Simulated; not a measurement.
The system is Te2Mo.

```
CELL_PARAMETERS angstrom
3.51820 0.00000 0.00000
-1.75910 3.04685 0.00000
0.00000 0.00000 13.97360
ATOMIC_POSITIONS crystal
Te 0.66667 0.33333 0.37900
Te 0.33333 0.66667 0.87900
Te 0.66667 0.33333 0.12100
Te 0.33333 0.66667 0.62100
Mo 0.66667 0.33333 0.75000
Mo 0.33333 0.66667 0.25000
```

```yaml
Program: an electronic-structure code
Task: relaxation of cell and atoms
Functional: RPBE
Dispersion: D3(BJ)
Potentials_or_basis: built-in PAW
Cutoff: "420 eV (not typed: the program's choice for these potentials)"
k_mesh: 9 × 9 × 2
Occupations: fermi-dirac, width 0.05 eV
Spin: no spin polarisation
```

At the start: volume 24.96 Å³/atom.

Q: How do energy, volume and symmetry change on relaxing?

A: It ends after 7 steps and the volume is 17.90 Å³/atom (-28.3 %); space group P6_3/mmc (No. 194, to 0.05 Å).

The path:
| step | energy change (eV) | largest force (eV/Å) | volume (Å³) |
| --- | --- | --- | --- |
| 1 | 0.0000 | 0.6217 | 149.79 |
| 2 | -1.4882 | 1.5561 | 131.77 |
| 3 | -2.8305 | 0.7154 | 116.38 |
| 4 | -3.2875 | 0.1612 | 107.10 |
| 5 | -3.2938 | 0.0203 | 107.26 |
| 6 | -3.2940 | 0.0072 | 107.41 |
| 7 | -3.2853 | 0.0076 | 107.41 |

Final structure:
```
Te Mo
1.0
     3.14089    0.00000    0.00000
    -1.57045    2.72009    0.00000
     0.00000    0.00000   12.57180
Te Mo
4 2
Direct
  0.66667 0.33333 0.40015
  0.33333 0.66667 0.90015
  0.66667 0.33333 0.09985
  0.33333 0.66667 0.59985
  0.66667 0.33333 0.75000
  0.33333 0.66667 0.25000
```

Caveat: the volume moved by over 15 %; the plane-wave basis is chosen anew once the cell has moved, so the energies of steps on either side of that aren't comparable; the volume moved by -28 % from the deposited cell, more than functionals usually miss; the PAW data sets come from PBE, with cores solved anew for the run's functional, which leaves a small shift of forces and pressure.

The RPBE+D3(BJ) cell relaxation behind this (6 atoms in its input) took 56 s of wall time on 2 threads of Intel Xeon at 2.5 GHz (Skylake/Cascade Lake), with a peak memory of 0.56 GiB. Command: `dft run input.yaml --threads 2 --pin off --max-ram 5632MiB --backend cpu --events-out ev --progress --plain --runs-dir out`. The host was shared, so the time is rough. The program was a development build.
